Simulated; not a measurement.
# SiNi (Pnma), symmetry broken, then relaxed

These are results of an electronic-structure code, DFT PBE, scalar-relativistic, plane waves, PAW, not measurements. The runs took a 420 eV cutoff, a Γ-centred 8×10×6 mesh and Gaussian smearing (0.15 eV). No spin polarisation. A magnetic state may lie lower. Energies are free energies at this smearing, counted from the undisturbed cell; pressure is positive in compression.

Zero of the scan (relaxed at this level):

```
Si Ni
1.0
     5.15409    0.00000    0.00000
     0.00000    3.37549    0.00000
     0.00000    0.00000    5.61971
Si Ni
4 4
Direct
  0.32125 0.75000 0.08408
  0.17875 0.25000 0.58408
  0.82125 0.75000 0.41592
  0.67875 0.25000 0.91592
  0.00822 0.25000 0.18849
  0.49178 0.75000 0.68849
  0.50822 0.25000 0.31151
  0.99178 0.75000 0.81151
```

The atoms are displaced (Å, in the unstrained cell):

```tsv
atom	ux	uy	uz
Si1	-0.020	0.011	0.001
Si2	-0.021	-0.011	-0.003
Si3	0.010	0.034	-0.017
Si4	0.006	-0.014	0.011
Ni5	0.008	0.006	0.022
Ni6	-0.007	-0.025	-0.014
Ni7	0.008	0.015	-0.015
Ni8	0.015	-0.017	0.014
```

The atoms are then relaxed in that fixed cell.

Does the relaxation return to the undisturbed structure?

Yes (up to a choice of domain or origin): same space group and volume, and an energy 0.0 meV/atom from it. The disturbance itself cost 3.4 meV/atom. The final space group reads Pnma (tolerance 0.05 Å) and the volume changes by 0.00 %.

Final structure:

```yaml
crystal:
  lattice:
    - [5.15409, 0.00000, 0.00000]
    - [0.00000, 3.37549, 0.00000]
    - [0.00000, 0.00000, 5.61971]
  atoms:
    - { symbol: Si, position: [0.32122, 0.75009, 0.08410] }
    - { symbol: Si, position: [0.17878, 0.24998, 0.58404] }
    - { symbol: Si, position: [0.82122, 0.75009, 0.41592] }
    - { symbol: Si, position: [0.67881, 0.24994, 0.91588] }
    - { symbol: Ni, position: [0.00823, 0.25004, 0.18853] }
    - { symbol: Ni, position: [0.49170, 0.74979, 0.68852] }
    - { symbol: Ni, position: [0.50829, 0.25003, 0.31148] }
    - { symbol: Ni, position: [0.99174, 0.75003, 0.81154] }
```

The relaxation, step by step (energy from the first step):

| step | ΔE (meV/atom) | largest force component (eV/Å) | pressure (GPa) |
| --- | --- | --- | --- |
| 1 | 0.0 | 0.334 | n/a |
| 2 | -2.1 | 0.187 | n/a |
| 3 | -3.4 | 0.005 | n/a |
| 4 | -3.4 | 0.005 | n/a |

Frames along the relaxation (Å, eV/Å):

```xyz
8
Lattice="5.154 0.000 0.000 0.000 3.375 0.000 0.000 0.000 5.620" Properties=species:S:1:pos:R:3:forces:R:3 pbc="T T T" step=1
Si    1.636    2.543    0.474    0.334   -0.030    0.040
Si    0.901    0.833    3.279    0.299    0.005    0.037
Si    4.243    2.566    2.321   -0.232   -0.283    0.262
Si    3.505    0.830    5.159   -0.084   -0.003   -0.168
Ni    0.050    0.850    1.081   -0.038    0.107   -0.267
Ni    2.528    2.507    3.855    0.154    0.154    0.108
Ni    2.627    0.859    1.736   -0.137   -0.038    0.139
Ni    5.127    2.515    4.574   -0.297    0.088   -0.150
8
Lattice="5.154 0.000 0.000 0.000 3.375 0.000 0.000 0.000 5.620" Properties=species:S:1:pos:R:3:forces:R:3 pbc="T T T" step=2
Si    1.645    2.538    0.472    0.187   -0.023    0.027
Si    0.910    0.839    3.281    0.171   -0.005    0.018
Si    4.237    2.553    2.326   -0.108   -0.184    0.166
Si    3.500    0.836    5.154   -0.019   -0.007   -0.101
Ni    0.048    0.846    1.074   -0.036    0.080   -0.173
Ni    2.531    2.517    3.860    0.079    0.099    0.070
Ni    2.625    0.852    1.740   -0.094   -0.012    0.105
Ni    5.121    2.522    4.571   -0.180    0.053   -0.111
8
Lattice="5.154 0.000 0.000 0.000 3.375 0.000 0.000 0.000 5.620" Properties=species:S:1:pos:R:3:forces:R:3 pbc="T T T" step=3
Si    1.656    2.532    0.473    0.000   -0.002    0.000
Si    0.921    0.844    3.282    0.001    0.000    0.003
Si    4.233    2.532    2.337   -0.002   -0.002    0.001
Si    3.499    0.844    5.147   -0.001   -0.001    0.001
Ni    0.042    0.844    1.059    0.002    0.001   -0.001
Ni    2.534    2.531    3.869    0.002    0.005   -0.001
Ni    2.620    0.844    1.750   -0.001    0.000    0.001
Ni    5.112    2.532    4.561   -0.001   -0.001   -0.003
8
Lattice="5.154 0.000 0.000 0.000 3.375 0.000 0.000 0.000 5.620" Properties=species:S:1:pos:R:3:forces:R:3 pbc="T T T" step=4
Si    1.656    2.532    0.473    0.000   -0.002    0.000
Si    0.921    0.844    3.282    0.001    0.000    0.003
Si    4.233    2.532    2.337   -0.002   -0.002    0.001
Si    3.499    0.844    5.147    0.000   -0.001    0.001
Ni    0.042    0.844    1.059    0.002    0.001   -0.001
Ni    2.534    2.531    3.869    0.002    0.005   -0.001
Ni    2.620    0.844    1.750   -0.001    0.000    0.000
Ni    5.112    2.532    4.561   -0.001   -0.001   -0.003
```

Wall-clock times with 8 atoms in the input, where recorded: PBE single point (2 runs), 20 to 83 s each; PBE relaxation, 5.1 min. They ran on 2 threads of Arm Neoverse V1. Launch command: `dft run input.yaml --threads 2 --pin off --max-ram 5120MiB --backend cpu --events-out ev --progress --plain --runs-dir out`. Each time covers all that its run computed. The hosts were shared, and the program was a development build.
